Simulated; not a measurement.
**Electric field gradients in Ti5Si3 under strain**

The cell is an entry of the Crystallography Open Database (COD), relaxed with PBE at fixed cell and then changed (z stretched by 2 %, ions relaxed).

```
Ti Si
1.0
     7.46500    0.00000    0.00000
    -3.73250    6.46488    0.00000
     0.00000    0.00000    5.26524
Ti Si
10 6
Direct
  0.33333 0.66667 0.00000
  0.66667 0.33333 0.50000
  0.66667 0.33333 0.00000
  0.33333 0.66667 0.50000
  0.25212 0.00000 0.25000
  0.25212 0.25212 0.75000
  0.00000 0.25212 0.25000
  0.74788 0.00000 0.75000
  0.74788 0.74788 0.25000
  0.00000 0.74788 0.75000
  0.60864 0.00000 0.25000
  0.60864 0.60864 0.75000
  0.00000 0.60864 0.25000
  0.39136 0.00000 0.75000
  0.39136 0.39136 0.25000
  0.00000 0.39136 0.75000
```

Atom numbers follow the list; atoms alike are taken as one site, whose name carries the number of the first.

Level of theory: DFT, PBE, plane waves and PAW, scalar-relativistic, 420 eV cutoff, Γ-centred 6×6×7 k-points, Fermi–Dirac smearing 0.05 eV.

C_Q = eQV_zz/h, which is 24.18 MHz for Q = 1 b and V_zz = 10²¹ V/m²; η = (V_xx − V_yy)/V_zz.

⁴⁷Ti: I = 5/2, Q = 302.0 mb. Q values from Pyykkö, Mol. Phys. 116, 1328 (2018).

Problem. What field gradients does the calculation give at each kind of site?

Solution. 

```
site  atoms (order as listed)                                first shell  V_zz (10²¹ V/m²)     η  C_Q (MHz)
 Ti1               1, 2, 3, 4        8 Ti at 2.63–3.13 Å, 6 Si at 2.65 Å             -1.57  0.00      -11.4
 Ti5        5, 6, 7, 8, 9, 10  5 Si at 2.56–2.83 Å, 10 Ti at 3.13–3.26 Å             -4.24  0.04      -31.0
  Si   11, 12, 13, 14, 15, 16        9 Ti at 2.56–2.83 Å, 2 Si at 3.09 Å              3.52  0.49          –
```

An axis of threefold or higher order runs through Ti1, so V_zz lies along it and η is zero.

Si has no stable isotope with a ground-state quadrupole moment in the table, so no C_Q is given.

The run finds no gap above 0.1 eV (a metal, or nearly one), so the gradients can move by 10 % or more with the k-mesh.

The relaxation (3 steps) took 12 s of wall time (44 s of CPU time) and 1.3 GiB at its peak, on 4 threads of AMD EPYC 9R45 (Zen 5) (x86_64; 16 cores open to the job, memory cap 8.0 GiB, no GPU), a shared host with a load of 0.2 a core.
